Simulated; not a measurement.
NiS (Millerite):

```
CELL_PARAMETERS angstrom
4.80950 2.77677 1.04997
-4.80950 2.77677 1.04997
0.00000 -5.55353 1.04997
ATOMIC_POSITIONS crystal
Ni 0.26362 0.00019 0.00019
Ni 0.00019 0.00019 0.26362
Ni 0.00019 0.26362 0.00019
S 0.39160 0.72880 0.72880
S 0.72880 0.72880 0.39160
S 0.72880 0.39160 0.72880
```

Base run:

| Item | Value |
| --- | --- |
| Program | unnamed code |
| Functional | LDA |
| Potentials or basis | all-electron LAPW, scalar-relativistic |
| Cutoff | 280 eV |
| Density cutoff | 1121 eV |
| Basis error allowed | 0.002 eV/atom |
| k mesh | 9 × 9 × 9 |
| Occupations | fermi-dirac, width 0.05 eV |
| Spin | collinear spin, ferromagnetic start |
| Starting moments | [1.0, 1.0, 1.0, 0.0, 0.0, 0.0] μB |

Its results: pressure -11.9 GPa; net moment 0.00 μB per cell; largest force 0.265 eV/Å.

Problem. After a change of settings the same cell gave: pressure -4.0 GPa; net moment 0.00 μB per cell; largest force 0.213 eV/Å. Which change was it?
A. functional from LDA to PBEsol
B. functional from LDA to PBEsol; basis error allowed from 0.002 eV/atom to 0.001 eV/atom
C. functional from LDA to r2SCAN

Solution. C.

Not every run made on this cell is shown here.

Wall-clock times with 6 atoms in the input: PBEsol single point, 2.4 min; LDA band structure, 8.3 min; PBEsol band structure, 10 min; r2SCAN band structure, 10 min. They ran on 4 threads of AMD EPYC (Zen 3) or Intel Xeon Platinum 8259CL (Skylake/Cascade Lake). Each time covers all that its run computed. The hosts were shared with other jobs. The program was a development build.
